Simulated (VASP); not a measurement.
The system is GaAs.

```
Ga As
1.0
     3.99088    0.00000    0.00000
    -1.99544    3.45620    0.00000
     0.00000    0.00000    6.57975
Ga As
2 2
Direct
  0.33333 0.66667 0.00001
  0.66667 0.33333 0.50001
  0.33333 0.66667 0.37399
  0.66667 0.33333 0.87399
```

Measurements of this composition are mostly on another form, of space group No. 216.

Base run:

* Program: VASP 6.6.1
* Functional: PBEsol
* Potentials or basis: VASP PAW PBE potentials, release 64 (Ga_d, As)
* Cutoff: 520 eV
* k mesh: 12 × 12 × 6
* Occupations: gaussian, width 0.02 eV
* Spin: no spin polarisation

Its results: band gap on the k mesh 0.43 eV, direct.

The run is repeated on the same cell with these changes: functional from PBEsol to r2SCAN. What comes out?

Band gap on the k mesh 0.97 eV, direct.

r2SCAN gives the wider gap, since meta-GGAs in the generalised Kohn-Sham scheme recover part of the derivative discontinuity.

Wall-clock times with 4 atoms in the input: PBEsol band structure, 3.6 min; r2SCAN band structure, 19 min. They ran on one MPI rank of Intel Xeon 6975P-C (Granite Rapids). This isn't a like-for-like benchmark. The hosts were shared, so the times are rough.
